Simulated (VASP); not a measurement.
# HfSiO4 (Hafnon) (I4_1/amd) in VASP: equation of state

Aim: energy against volume of HfSiO4 (Hafnon) in PBE, for its equilibrium volume and stiffness.

Everything below comes from runs of VASP 6.6.1. Logs are shortened: lines on timing, memory, paths and dates and some standing lists are left out, and cuts for length are marked.

## (1) Starting point

It takes space group I4_1/amd (No. 141, tetragonal). The conventional cell has a = 6.572 Å, b = 6.572 Å, c = 5.963 Å, α = 90.00°, β = 90.00°, γ = 90.00°. Around Hf (site symmetry -4m2) lie 8 O at 2.11 to 2.26 Å. Around Si (site symmetry -4m2) lie 4 O at 1.62 Å. O (site symmetry m) is surrounded by 1 Si at 1.62 Å.

## (2) Equation of state, PBE, 10.09 Å³/atom (volume scaled by 0.94)

INCAR

```
SYSTEM = HfSiO4
  ALGO = Normal
  EDIFF = 1E-7
  ENCUT = 520
  GGA = PE
  ISIF = 2
  ISMEAR = -1
  LASPH = .TRUE.
  LCHARG = .FALSE.
  LREAL = .FALSE.
  LWAVE = .FALSE.
  NBANDS = 50
  NELM = 80
  PREC = Accurate
  SIGMA = 0.05
```

KPOINTS

```
k-points
0
G
  6 6 6
  0 0 0
```

POSCAR

```
HfSiO4
1.0
   -3.2191648498      3.2191648498      2.9207339417
    3.2191648498     -3.2191648498      2.9207339417
    3.2191648498      3.2191648498     -2.9207339417
Hf Si O
2 2 8
Direct
    0.0000000000      0.0000000000      0.0000000000
    0.7500000000      0.2500000000      0.5000000000
    0.5000000000      0.5000000000      0.0000000000
    0.2500000000      0.7500000000      0.5000000000
    0.6802000000      0.4957000000      0.8155000000
    0.2457000000      0.9302000000      0.3155000000
    0.6802000000      0.8647000000      0.1845000000
    0.6147000000      0.9302000000      0.6845000000
    0.0698000000      0.3853000000      0.3155000000
    0.5043000000      0.3198000000      0.1845000000
    0.0698000000      0.7543000000      0.6845000000
    0.1353000000      0.3198000000      0.8155000000
```

Potentials or basis: VASP PAW PBE potentials, release 64 (Hf_pv, Si, O).

Command:

```sh
$ cat potpaw_PBE.64/Hf_pv/POTCAR potpaw_PBE.64/Si/POTCAR potpaw_PBE.64/O/POTCAR > POTCAR
$ mpirun -np 1 vasp_std > vasp.out
```

OUTCAR:

```text
SYSTEM = HfSiO4
   EDIFF = 1E-7
   ENCUT = 520
   GGA = PE
   ISIF = 2
   ISMEAR = -1
   LASPH = .TRUE.
   LREAL = .FALSE.
   NELM = 80
   PREC = Accurate

 Found     30 irreducible k-points:

 Following reciprocal coordinates:
            Coordinates               Weight
  0.000000  0.000000  0.000000      1.000000
  0.166667 -0.000000  0.000000      8.000000
  0.333333 -0.000000  0.000000      8.000000
  0.500000 -0.000000  0.000000      4.000000
  0.166667  0.166667  0.000000      8.000000
  0.333333  0.166667  0.000000     16.000000
   k-points           NKPTS =     30   k-points in BZ     NKDIM =     30   number of bands    NBANDS=     50
   number of dos      NEDOS =    301   number of ions     NIONS =     12
   total plane-waves  NPLWV =  64000
   dimension x,y,z NGX =    40 NGY =   40 NGZ =   40
   dimension x,y,z NGXF=    80 NGYF=   80 NGZF=   80
   ions per type =               2   2   8
   NGX,Y,Z   is equivalent  to a cutoff of  12.29, 12.29, 12.29 a.u.
   NGXF,Y,Z  is equivalent  to a cutoff of  24.59, 24.59, 24.59 a.u.
 SYSTEM =  HfSiO4
   PREC   = accura    normal or accurate (medium, high low for compatibility)
   ISTART =      0    job   : 0-new  1-cont  2-samecut
   ICHARG =      2    charge: 1-file 2-atom 10-const
   ISPIN  =      1    spin polarized calculation?
   LNONCOLLINEAR =      F non collinear calculations
   LSORBIT =      F    spin-orbit coupling
   LASPH  =      T    aspherical Exc in radial PAW
   ENCUT  =  520.0 eV  38.22 Ry    6.18 a.u.  10.06 10.06 10.06*2*pi/ulx,y,z
   NELM   =     80;   NELMIN=  2; NELMDL= -5     # of ELM steps
   EDIFF  = 0.1E-06   stopping-criterion for ELM
   LREAL  =      F    real-space projection
   EDIFFG = 0.1E-05   stopping-criterion for IOM
   NSW    =      0    number of steps for IOM
   IBRION =     -1    ionic relax: 0-MD 1-quasi-New 2-CG
   NFREE  =      0    steps in history (QN), initial steepest desc. (CG)
   ISIF   =      2    stress and relaxation
   ISYM   =      2    0-nonsym 1-usesym 2-fastsym
   POTIM  = 0.5000    time-step for ionic-motion
   TEBEG  =    0.0;   TEEND  =   0.0 temperature during run
   PSTRESS=    0.0 pullay stress
   NELECT =      76.0000    total number of electrons
   NUPDOWN=      -1.0000    fix difference up-down
   EMIN   =  10.00;   EMAX   =-10.00  energy-range for DOS
   EFERMI =   0.00;   METHOD = LEGACY
   ISMEAR =    -1;   SIGMA  =   0.05  broadening in eV -4-tet -1-fermi 0-gaus
   EFERMI_NEDOS =   21; number of points for ismear=-14 and -15
   IALGO  =     38    algorithm
   IMIX   =      4    mixing-type and parameters
     AMIX     =   0.40;   BMIX     =  1.00
     AMIX_MAG =   1.60;   BMIX_MAG =  1.00
  volume/ion in A,a.u.               =      10.09        68.09
  Fermi-wavevector in a.u.,A,eV,Ry     =   1.401737  2.648899 26.733635  1.964867
  Thomas-Fermi vector in A             =   2.524569
   LORBIT       =      0    0 simple, 1 ext, 2 COOP (PROOUT), +10 PAW based schemes
   GGA     = PE    functional components
   LHFCALC =     F    Hartree Fock is set to
   AEXX    =    0.0000 exact exchange contribution
   IVDW    =     0    specifies the selected vdW correction
   LEPSILON=     F    determine dielectric tensor
   LRPA    =     F    only Hartree local field effects (RPA)
 non-spin polarized calculation
  energy-cutoff  :      520.00
  volume of cell :      121.07
 maximum number of plane-waves:      3276
   NGX = 21   NGY = 21   NGZ = 21

 number of electron      75.9999980 magnetization

 Free energy of the ion-electron system (eV)
  ---------------------------------------------------
  ext. energy  EPLUGINS =         0.00000000
  ---------------------------------------------------
  free energy    TOTEN  =      -107.88898616 eV

  energy without entropy =     -107.88898616  energy(sigma->0) =     -107.88898616

 E-fermi :   4.9519     XC(G=0): -11.4066

 val. band max:        3.8266541020   @ k =   0.0000   0.0000   0.0000
 cond. band min:       9.5387362725   @ k =   0.5000   0.5000   0.0000
 fundamental gap:      5.7120821705
 Fermi energy:         4.9518807730

 k-point     1 :       0.0000    0.0000    0.0000
  band No.  band energies     occupation
      1     -25.2056      2.00000
      2     -25.2056      2.00000
      3     -25.1088      2.00000
      4     -25.0892      2.00000
      5     -24.9660      2.00000
      6     -24.9660      2.00000
[... 42 lines left out ...]
     49      13.7116      0.00000
     50      14.2174      0.00000

 k-point     2 :       0.1667   -0.0000    0.0000
  band No.  band energies     occupation
      1     -25.2079      2.00000
      2     -25.2046      2.00000
      3     -25.1040      2.00000
      4     -25.0945      2.00000
      5     -24.9710      2.00000
      6     -24.9641      2.00000
[... 42 lines left out ...]
     49      13.5780      0.00000
     50      14.1808      0.00000

 k-point     3 :       0.3333   -0.0000    0.0000
  band No.  band energies     occupation
      1     -25.2122      2.00000
      2     -25.1976      2.00000
      3     -25.1373      2.00000
      4     -25.0603      2.00000
      5     -24.9876      2.00000
      6     -24.9604      2.00000
[... 42 lines left out ...]
     49      13.6245      0.00000
     50      14.0220      0.00000

 k-point     4 :       0.5000   -0.0000    0.0000
  band No.  band energies     occupation
      1     -25.2144      2.00000
      2     -25.1838      2.00000
      3     -25.1647      2.00000
      4     -25.0257      2.00000
      5     -25.0130      2.00000
      6     -24.9585      2.00000
[... 42 lines left out ...]
     49      13.7449      0.00000
     50      14.3761      0.00000

 k-point     5 :       0.1667    0.1667    0.0000
  band No.  band energies     occupation
      1     -25.2192      2.00000
      2     -25.1962      2.00000
      3     -25.1130      2.00000
      4     -25.0887      2.00000
      5     -24.9783      2.00000
      6     -24.9585      2.00000
[... 42 lines left out ...]
     49      13.2687      0.00000
     50      14.1268      0.00000

 k-point     6 :       0.3333    0.1667    0.0000
  band No.  band energies     occupation
      1     -25.2229      2.00000
      2     -25.1883      2.00000
      3     -25.1365      2.00000
      4     -25.0618      2.00000
      5     -24.9922      2.00000
      6     -24.9584      2.00000
[... 42 lines left out ...]
     49      13.7054      0.00000
     50      14.1165      0.00000

 [... further k-points ...]

------------------------ aborting loop because EDIFF is reached ----------------------------------------

  FORCE on cell =-STRESS in cart. coord.  units (eV):
  Direction    XX          YY          ZZ          XY          YZ          ZX
  --------------------------------------------------------------------------------------
  -------------------------------------------------------------------------------------
  Total       17.0994416     17.0994416     20.1985231      0.0000000     -0.0000000      0.0000000
  in kB      226.2841256    226.2841256    267.2955790      0.0000000     -0.0000000      0.0000000
  external PRESSURE =     239.9546101 kB  Pullay stress =       0.0000000 kB

 VOLUME and BASIS-vectors are now :
 -----------------------------------------------------------------------------
  energy-cutoff  :      520.00
  volume of cell :      121.07
      direct lattice vectors                 reciprocal lattice vectors
    -3.219164850  3.219164850  2.920733942     0.000000000  0.155319787  0.171189848
     3.219164850 -3.219164850  2.920733942     0.155319787  0.000000000  0.171189848
     3.219164850  3.219164850 -2.920733942     0.155319787  0.155319787  0.000000000

 POSITION                                       TOTAL-FORCE (eV/Angst)
 -----------------------------------------------------------------------------------
      0.00000      0.00000      0.00000        -0.000000      0.000000     -0.000000
      0.00000      3.21916      1.46037        -0.000000      0.000000     -0.000000
      0.00000      0.00000      2.92073        -0.000000      0.000000     -0.000000
      3.21916      0.00000      1.46037        -0.000000      0.000000     -0.000000
      2.03129      3.21916      1.05263        -0.962184      0.000000      0.599439
      3.21916     -1.18787      2.51300        -0.000000     -0.962184      0.599439
      1.18787      0.00000      3.97337         0.962184      0.000000      0.599439
      3.21916      1.18787      2.51300        -0.000000      0.962184      0.599439
      2.03129      0.00000      0.40773        -0.962184      0.000000     -0.599439
      0.00000      1.18787      1.86810        -0.000000      0.962184     -0.599439
      4.40704      0.00000      0.40773         0.962184      0.000000     -0.599439
      3.21916      2.03129     -1.05263        -0.000000     -0.962184     -0.599439
 -----------------------------------------------------------------------------------
    total drift:                               -0.000000     -0.000000      0.000000

  FREE ENERGIE OF THE ION-ELECTRON SYSTEM (eV)
  ---------------------------------------------------
  free  energy   TOTEN  =      -107.8889861561 eV

  energy  without entropy=     -107.8889861561  energy(sigma->0) =     -107.88898616
```

Run time: 90 s. Hardware: 1 thread of Intel Xeon 6975P-C (Granite Rapids), shared host; peak memory 0.32 GiB.

What came out:

```
Free energy            : -107.8890 eV
Pressure               : 24.0 GPa
Largest force          : 1.134 eV/Å
Band gap on the k mesh : 5.71 eV, indirect (least direct gap 6.11 eV)
```

Caveat: spin-orbit coupling is left out, which moves the levels of the heavy elements; forces of over 1 eV/Å show positions far from the minimum, so gaps and moduli don't describe the material at rest.

## (3) Equation of state, PBE, 10.30 Å³/atom (volume scaled by 0.96)

INCAR

```
SYSTEM = HfSiO4
PREC = Accurate ; ENCUT = 520
EDIFF = 1E-7 ; ISMEAR = -1
SIGMA = 0.05 ; LREAL = .FALSE.
LASPH = .TRUE. ; NELM = 80
ALGO = Normal ; ISIF = 2
LWAVE = .FALSE. ; LCHARG = .FALSE.
GGA = PE ; NBANDS = 50
```

KPOINTS

```
Automatic mesh
0
G
  6 6 6
  0 0 0
```

Edit POSCAR of step 2 so:

```diff
@@ -2,5 +2,5 @@
 1.0
-   -3.2191648498      3.2191648498      2.9207339417
-    3.2191648498     -3.2191648498      2.9207339417
-    3.2191648498      3.2191648498     -2.9207339417
+   -3.2418357717      3.2418357717      2.9413031683
+    3.2418357717     -3.2418357717      2.9413031683
+    3.2418357717      3.2418357717     -2.9413031683
 Hf Si O
```

Potentials or basis: VASP PAW PBE potentials, release 64 (Hf_pv, Si, O).

Command:

```sh
$ cat potpaw_PBE.64/Hf_pv/POTCAR potpaw_PBE.64/Si/POTCAR potpaw_PBE.64/O/POTCAR > POTCAR
$ mpirun -np 1 vasp_std > vasp.out
```

It took 1.9 min on 1 thread of Intel Xeon 6975P-C (Granite Rapids), shared host; peak memory 0.34 GiB.

Results (log left out):

```yaml
Free_energy: -108.2243 eV
Pressure: 17.3 GPa
Largest_force: 0.919 eV/Å
Band_gap_on_the_k_mesh: 5.61 eV, indirect (least direct gap 5.99 eV)
```

Caveat: spin-orbit coupling is left out, which moves the levels of the heavy elements.

## (4) Equation of state, PBE, 10.52 Å³/atom (volume scaled by 0.98)

INCAR is that of step 3.

KPOINTS

```
regular mesh
0
G
  6 6 6
  0 0 0
```

Edit POSCAR of step 3 so:

```diff
@@ -2,5 +2,5 @@
 1.0
-   -3.2418357717      3.2418357717      2.9413031683
-    3.2418357717     -3.2418357717      2.9413031683
-    3.2418357717      3.2418357717     -2.9413031683
+   -3.2641939663      3.2641939663      2.9615886588
+    3.2641939663     -3.2641939663      2.9615886588
+    3.2641939663      3.2641939663     -2.9615886588
 Hf Si O
```

Command:

```sh
$ cat potpaw_PBE.64/Hf_pv/POTCAR potpaw_PBE.64/Si/POTCAR potpaw_PBE.64/O/POTCAR > POTCAR
$ mpirun -np 1 vasp_std > vasp.out
```

Run time: 2 min. Hardware: 1 thread of Intel Xeon 6975P-C (Granite Rapids), shared host; peak memory 0.34 GiB.

It converged, with:

```yaml
Free_energy: -108.4572 eV
Pressure: 11.3 GPa
Largest_force: 0.717 eV/Å
Band_gap_on_the_k_mesh: 5.51 eV, indirect (least direct gap 5.88 eV)
```

Caveat: spin-orbit coupling is left out, which moves the levels of the heavy elements.

## (5) Equation of state, PBE, 10.95 Å³/atom (volume scaled by 1.02)

INCAR

```
PREC = Accurate ; ENCUT = 520
EDIFF = 1E-7 ; ISMEAR = -1
SIGMA = 0.05 ; LREAL = F
LASPH = T ; NELM = 100
ALGO = Normal ; ISIF = 2
LWAVE = F ; LCHARG = F
GGA = PE ; NBANDS = 50
```

KPOINTS

```
regular mesh
0
Gamma
  6 6 6
```

Edit POSCAR of step 4 so:

```diff
@@ -2,5 +2,5 @@
 1.0
-   -3.2641939663      3.2641939663      2.9615886588
-    3.2641939663     -3.2641939663      2.9615886588
-    3.2641939663      3.2641939663     -2.9615886588
+   -3.3080138793      3.3080138793      3.0013462708
+    3.3080138793     -3.3080138793      3.0013462708
+    3.3080138793      3.3080138793     -3.0013462708
 Hf Si O
```

Command:

```sh
$ cat potpaw_PBE.64/Hf_pv/POTCAR potpaw_PBE.64/Si/POTCAR potpaw_PBE.64/O/POTCAR > POTCAR
$ mpirun -np 1 vasp_std > vasp.out
```

It took 2 min on 1 thread of Intel Xeon 6975P-C (Granite Rapids), shared host; peak memory 0.34 GiB.

It converged, with:

| Quantity | Value |
| --- | --- |
| Free energy | -108.6545 eV |
| Pressure | 0.9 GPa |
| Largest force | 0.358 eV/Å |
| Band gap on the k mesh | 5.31 eV, indirect (least direct gap 5.65 eV) |

Caveat: spin-orbit coupling is left out, which moves the levels of the heavy elements.

## (6) Equation of state, PBE, 11.16 Å³/atom (volume scaled by 1.04)

INCAR

```
PREC = Accurate
ENCUT = 520
EDIFF = 1E-7
ISMEAR = -1
SIGMA = 0.05
LREAL = False
LASPH = True
NELM = 80
ALGO = Normal
ISIF = 2
LWAVE = False
LCHARG = False
GGA = PE
NBANDS = 50
```

KPOINTS

```
Automatic mesh
0
Gamma
  6 6 6
```

Edit POSCAR of step 5 so:

```diff
@@ -2,5 +2,5 @@
 1.0
-   -3.3080138793      3.3080138793      3.0013462708
-    3.3080138793     -3.3080138793      3.0013462708
-    3.3080138793      3.3080138793     -3.0013462708
+   -3.3294950908      3.3294950908      3.0208360784
+    3.3294950908     -3.3294950908      3.0208360784
+    3.3294950908      3.3294950908     -3.0208360784
 Hf Si O
```

Potentials or basis: VASP PAW PBE potentials, release 64 (Hf_pv, Si, O).

Command:

```sh
$ cat potpaw_PBE.64/Hf_pv/POTCAR potpaw_PBE.64/Si/POTCAR potpaw_PBE.64/O/POTCAR > POTCAR
$ mpirun -np 1 vasp_std > vasp.out
```

Wall time 2.1 min (1 thread of Intel Xeon 6975P-C (Granite Rapids), shared host); peak memory 0.35 GiB.

Results (log left out):

- Free energy: -108.6362 eV
- Pressure: -3.6 GPa
- Largest force: 0.209 eV/Å
- Band gap on the k mesh: 5.21 eV, indirect (least direct gap 5.55 eV)

Caveat: spin-orbit coupling is left out, which moves the levels of the heavy elements.

## (7) Equation of state, PBE, 11.38 Å³/atom (volume scaled by 1.06)

INCAR

```
SYSTEM = HfSiO4
ALGO = Normal
EDIFF = 1E-7
ENCUT = 520
GGA = PE
ISIF = 2
ISMEAR = -1
LASPH = .True.
LCHARG = .False.
LREAL = .False.
LWAVE = .False.
NBANDS = 50
NELM = 80
PREC = Accurate
SIGMA = 0.05
```

KPOINTS

```
k-points
0
Gamma
  6 6 6
  0 0 0
```

Edit POSCAR of step 6 so:

```diff
@@ -2,5 +2,5 @@
 1.0
-   -3.3294950908      3.3294950908      3.0208360784
-    3.3294950908     -3.3294950908      3.0208360784
-    3.3294950908      3.3294950908     -3.0208360784
+   -3.3507026377      3.3507026377      3.0400775913
+    3.3507026377     -3.3507026377      3.0400775913
+    3.3507026377      3.3507026377     -3.0400775913
 Hf Si O
```

Command:

```sh
$ cat potpaw_PBE.64/Hf_pv/POTCAR potpaw_PBE.64/Si/POTCAR potpaw_PBE.64/O/POTCAR > POTCAR
$ mpirun -np 1 vasp_std > vasp.out
```

Run time: 2.1 min. Hardware: 1 thread of Intel Xeon 6975P-C (Granite Rapids), shared host; peak memory 0.35 GiB.

Results (log left out):

| Quantity | Value |
| --- | --- |
| Free energy | -108.5497 eV |
| Pressure | -7.6 GPa |
| Largest force | 0.128 eV/Å |
| Band gap on the k mesh | 5.12 eV, indirect (least direct gap 5.43 eV) |

Caveat: spin-orbit coupling is left out, which moves the levels of the heavy elements.

## (8) Equation of state, PBE

Potentials or basis: VASP PAW PBE potentials, release 64 (Hf_pv, Si, O).

No new run: the results of the series are fitted here.

Results:

```
Equilibrium volume                        : 11.00 Å³/atom
Bulk modulus at fixed shape and positions : 234 GPa
Pressure derivative of the bulk modulus   : 4.2
```

Energy against volume, from the lowest point:
| volume (Å³/atom) | energy (meV/atom) |
| --- | --- |
| 10.089 | 63.79 |
| 10.304 | 35.85 |
| 10.519 | 16.45 |
| 10.733 | 4.74 |
| 10.948 | 0.00 |
| 11.163 | 1.53 |
| 11.377 | 8.74 |

Caveat: the cell was scaled at fixed shape and fractional positions, which overstates the stiffness of a crystal with free parameters, most of all of layers and chains. The run has no spin-orbit coupling, so splittings on Hf are missing.
